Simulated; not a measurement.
NaFeO2:

```xyz
4
Lattice="1.5090 0.8712 5.3371 -1.5090 0.8712 5.3371 0.0000 -1.7424 5.3371" Properties=species:S:1:pos:R:3 pbc="T T T"
Fe    0.0000    0.0000    8.0056
Na    0.0000    0.0000    0.0000
O     0.0000    0.0000    3.7604
O     0.0000    0.0000   12.2508
```

The cell is a database's computed one.

Base run:

```yaml
Program: an electronic-structure code
Functional: LDA
Potentials_or_basis: built-in PAW
Cutoff: "420 eV (not typed: the program's choice for these potentials)"
k_mesh: 7 × 7 × 7
Occupations: fermi-dirac, width 0.05 eV
Spin: collinear spin, ferromagnetic start
Starting_moments: "[3.0, 0.0, 0.0, 0.0] μB"
```

Its results: band gap on the k mesh none (metal or under the smearing width); pressure -9.3 GPa; net moment 4.29 μB per cell; site moments Fe +3.42; Na +0.01; O +0.26 μB; largest force 0.503 eV/Å.

The run is repeated on the same cell with these changes: functional from LDA to PBEsol. What comes out?

Band gap on the k mesh none (metal or under the smearing width); pressure -1.0 GPa; net moment 4.73 μB per cell; site moments Fe +3.69; Na +0.01; O +0.33 μB; largest force 0.118 eV/Å.

PBEsol binds less tightly than LDA, so the same cell stands under more pressure.

Caveats: a cell with one magnetic atom can't hold antiferromagnetic order, which such compounds often take; semilocal functionals often make such compounds metallic where correlation or magnetic order opens a gap, which also shifts bond lengths; the PAW data sets come from PBE, with cores solved anew for the run's functional, which leaves a small shift of forces and pressure.

Wall times with 4 atoms in the input: PBEsol band structure, 6.8 s; LDA band structure, 14 s. They ran on 2 threads of Arm Neoverse V2. Launch command: `dft run input.yaml --threads 2 --pin off --max-ram 5632MiB --backend cpu --events-out ev --progress --plain --runs-dir out`. This isn't a like-for-like benchmark. The hosts were shared with other jobs. The program was a development build.
